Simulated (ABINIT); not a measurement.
Crystal: LuSb.

```
Lu Sb
1.0
     0.00000    3.03933    3.03933
     3.03933    0.00000    3.03933
     3.03933    3.03933    0.00000
Lu Sb
1 1
Direct
  0.00000 0.00000 0.00000
  0.50000 0.50000 0.50000
```

The cell is a database's computed one.

Program: ABINIT 10.8.3 (patched build). Alike in all runs: no spin polarisation; cell as given; smearing fermi-dirac 0.05 eV.

Q: Order these runs on this cell by their pressure, lowest first.
A. level r2SCAN; potentials or basis JTH PAW PBE v2.0; k mesh 5 × 5 × 5; cutoff (eV) 762; fine-grid cutoff 1360.57 eV
B. level revPBE; potentials or basis JTH PAW PBE v2.0; k mesh 8 × 8 × 8; cutoff (eV) 626; fine-grid cutoff 1224.51 eV
C. level LDA-PZ; potentials or basis JTH PAW LDA v2.0; k mesh 8 × 8 × 8; cutoff (eV) 626; fine-grid cutoff 1224.51 eV

A: C (-5.0 GPa), A (-0.2 GPa), B (1.6 GPa).

Caveats: the PAW data sets were made with another functional, which shifts forces and pressure a little (some runs).

Runs at the PBE level aren't shown here.

Wall times with 2 atoms in the input: r2SCAN single point, 4.1 min; LDA-PZ band structure, 4.5 min; revPBE band structure, 6.5 min. They ran on one thread of Arm Neoverse V1. Launch command: `abinit run.abi > log 2>&1`. Each time covers all that its run computed. The hosts were shared with other jobs, which can slow a run.
